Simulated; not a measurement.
Computed with DFT PBE, scalar-relativistic, plane waves, PAW. Settings: cutoff 420 eV, Γ-centred meshes spaced at most about 0.3 Å⁻¹, and about 0.25 Å⁻¹ or finer for metals (2π included), Gaussian smearing. No spin polarisation.

These are static total energies at zero pressure.

**Question.** Order these relaxed structures of InGaTe2 by energy, lowest first, with the energy over the lowest of them.
A. Space group P6/mmm (No. 191), hexagonal, a = 5.459 Å, c = 5.445 Å. In is surrounded by 2 Ga at 2.72 Å; Ga has 2 In at 2.72 Å and 6 Te at 3.15 Å; Te is surrounded by 3 Ga at 3.15 Å and 3 Te at 3.15 Å.
B. Space group I4/mmm (No. 139), tetragonal, a = 6.282 Å, c = 5.979 Å. Around In lie 2 Ga at 2.99 Å and 4 Te at 3.14 Å; Ga has 2 In at 2.99 Å and 4 Te at 3.14 Å; Te has 2 Te at 2.99 Å, 2 Ga at 3.14 Å and 2 In at 3.14 Å.

**Answer.** B (0 meV/atom), A (307 meV/atom). Counting Te atoms around Ga and In (those within 1.25 times the shortest such distance or 1.15 times the sum of covalent radii, 1.27 where that leaves under three; the shortest distance is added where it exceeds 1.18 times the sum of covalent radii): B has In 4, Ga 4 from 3.1 Å; A has In 12 from 4.2 Å, Ga 6 from 3.2 Å. B holds Te–Te chains (shortest 2.99 Å); in A the shortest Te–Te distance is 3.15 Å, near bonding range too. Both come from invented guesses. The lowest form computed isn't among them: it has space group I4/mcm (No. 140), 31.3 Å³/atom, is reached from a Materials Project cell and lies 197 meV/atom below the best shown.

These runs have no spin–orbit coupling, which can matter for Te. Cells relaxed within their symmetry can be saddle points. Some types were kept out of the candidates beforehand, so the set may lack a known form.
